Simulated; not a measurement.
Crystal: K.

```
CELL_PARAMETERS angstrom
10.22656 0.00982 -0.01910
0.00982 9.85195 -0.11891
-0.00820 -0.05102 4.36159
ATOMIC_POSITIONS crystal
K 0.00389 0.00237 0.99316
```

The cell isn't the ideal one: cell strained at random at fixed volume.

```yaml
Program: an electronic-structure code
Task: relaxation of cell and atoms
Functional: LDA
Potentials_or_basis: all-electron LAPW, scalar-relativistic
Basis_error_allowed: 0.001 eV/atom
k_mesh: 3 × 3 × 6
Occupations: methfessel-paxton, width 0.1 eV
Spin: no spin polarisation
```

At the start: volume 439.37 Å³/atom.

**Question.** Where does the relaxation end?

**Answer.** Over 6 steps the energy falls by 21.4 meV/atom and the volume is 400.19 Å³/atom (-8.9 %); space group P2/m (No. 10, to 0.05 Å).

Step by step:
```
step  energy change (eV)  largest force (eV/Å)  volume (Å³)
   1              0.0000                0.0000       439.37
   2             -0.0017                0.0000       437.55
   3             -0.0182                0.0000       414.01
   4             -0.0209                0.0000       394.98
   5             -0.0213                0.0000       400.19
   6             -0.0214                0.0000       400.19
```

Final structure:
```yaml
crystal:
  lattice:
    - [10.18868, 0.00960, -0.01613]
    - [0.00962, 9.79721, -0.10066]
    - [-0.00756, -0.04690, 4.00963]
  atoms:
    - { symbol: K, position: [0.00389, 0.00237, 0.99316] }
```

Timing: the LDA cell relaxation behind this took 14 s of wall time on one thread of Arm Neoverse V2, with a peak memory of 0.26 GiB. Command: `dft run input.yaml --threads 1 --pin off --max-ram 3072MiB --backend cpu --events-out ev --progress --plain --runs-dir out`. The host was shared, so the time is rough. The program was a development build.
